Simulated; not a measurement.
WSeS, a slab with vacuum:

```
CELL_PARAMETERS angstrom
3.24783 0.00000 0.00000
-1.62392 2.81270 0.00000
0.00000 0.00000 22.77338
ATOMIC_POSITIONS crystal
W 0.33333 0.66667 0.45132
W 0.00000 0.00000 0.15055
Se 0.00000 0.00000 0.37720
Se 0.00000 0.00000 0.52538
S 0.33333 0.66667 0.21810
S 0.33333 0.66667 0.08305
```

Base run:

```yaml
Program: an electronic-structure code
Functional: LDA
Potentials_or_basis: all-electron LAPW, scalar-relativistic
Cutoff: 290 eV
Density_cutoff: 1160 eV
Basis_error_allowed: 0.002 eV/atom
k_mesh: 9 × 9 × 2
Occupations: fermi-dirac, width 0.05 eV
Spin: no spin polarisation
```

Its results: band gap on the k mesh 0.80 eV, direct; largest force 0.395 eV/Å.

Question: The run is repeated on the same cell with these changes: functional from LDA to r2SCAN. What comes out?

Answer: Band gap on the k mesh 0.88 eV, direct; largest force 0.025 eV/Å.

Caveats: spin-orbit coupling is left out, which moves the levels of the heavy elements.

Not every run made on this cell is shown here.

Wall times with 6 atoms in the input: r2SCAN band structure, 3 min; LDA band structure, 3.1 min. They ran on 4 threads of Arm Neoverse V1. The times give a sense of scale, and aren't a controlled comparison. The hosts were shared, and the program was a development build.
